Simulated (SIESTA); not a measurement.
TaSe2:

```
Ta Se
1.0
     3.50985    0.00000    0.00000
    -1.75492    3.03962    0.00000
     0.00000    0.00000    6.59960
Ta Se
1 2
Direct
  0.00000 0.00000 0.00000
  0.33333 0.66667 0.24661
  0.66667 0.33333 0.75339
```

The cell is a database's computed one.

Base run:

| Property | Result |
| --- | --- |
| Program | SIESTA 5.4.2 |
| Functional | vdW-DF-cx |
| Potentials or basis | PseudoDojo 0.4 standard (PBE files) |
| Basis | DZP (energy shift 0.003 Ry; two zetas on semicore shells) |
| Grid cutoff | 800 Ry |
| Energy shift | 0.003 Ry |
| k mesh | 9 × 9 × 4 |
| Occupations | fermi-dirac, width 0.05 eV |
| Spin | no spin polarisation |

Its results: band gap on the k mesh none (metal or under the smearing width); pressure 0.9 GPa; largest force 0.608 eV/Å.

After a change of settings the same cell gave: band gap on the k mesh none (metal or under the smearing width); pressure -3.0 GPa; largest force 0.219 eV/Å. Which change was it?
A. functional from vdW-DF-cx to AM05; potentials or basis from PseudoDojo 0.4 standard (PBE files) to PseudoDojo 0.4 standard (PBEsol files)
B. functional from vdW-DF-cx to LDA; potentials or basis from PseudoDojo 0.4 standard (PBE files) to PseudoDojo 0.4 standard (LDA files)
C. functional from vdW-DF-cx to PBEsol; potentials or basis from PseudoDojo 0.4 standard (PBE files) to PseudoDojo 0.4 standard (PBEsol files)
D. functional from vdW-DF-cx to BLYP

B.

Caveats: short orbitals over semicore shells can move pressures by several GPa; spin-orbit coupling is left out, which moves the levels of the heavy elements; the basis of atomic orbitals isn't converged, which shifts pressures, moduli and gaps; the potentials were made for another functional, which shifts forces and pressure (some runs).

Wall-clock times with 3 atoms in the input: LDA band structure, 2.6 min; PBEsol band structure, 2.8 min; BLYP band structure, 2.8 min; AM05 band structure, 2.9 min; vdW-DF-cx band structure, 5 min. They ran on one thread of Intel Xeon at 2.5 GHz (Skylake/Cascade Lake). Launch command of the longest: `siesta TaSe2.fdf > TaSe2.out 2>&1`. The times give a sense of scale, and aren't a controlled comparison. The hosts were shared, so the times are rough.
